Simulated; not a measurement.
# CuPd: the effect of functional

Crystal: CuPd.

```
Pd Cu
1.0
     1.37240    0.79236    4.27447
    -1.37240    0.79236    4.27447
     0.00000   -1.58471    4.27447
Pd Cu
1 1
Direct
  0.50000 0.50000 0.50000
  0.00000 0.00000 0.00000
```

The cell comes from a database or a generator and needn't be the stable form of this composition.

The cell isn't the ideal one: volume scaled by 1.04.

Alike in all runs:

* Program: an electronic-structure code
* Task: single point
* Potentials or basis: all-electron LAPW, scalar-relativistic
* Cutoff: 278 eV (chosen from the basis error)
* Basis error allowed: 0.001 eV/atom
* k mesh: 11 × 11 × 11
* Occupations: fermi-dirac, width 0.05 eV
* Spin: no spin polarisation

```csv
functional,pressure (GPa)
LDA,-15.3
PBEsol,-9.8
r2SCAN,?
```

What does the run with functional r2SCAN give?

Pressure -6.6 GPa.

Runs at the PBE level aren't shown here.

Wall time of the runs with 2 atoms in the input: PBEsol single point, 49 s; LDA single point, 51 s; r2SCAN single point, 82 s. They ran on one thread of Intel Xeon at 2.7 GHz. Each time covers all that its run computed. The hosts were shared with other jobs. The program was a development build.
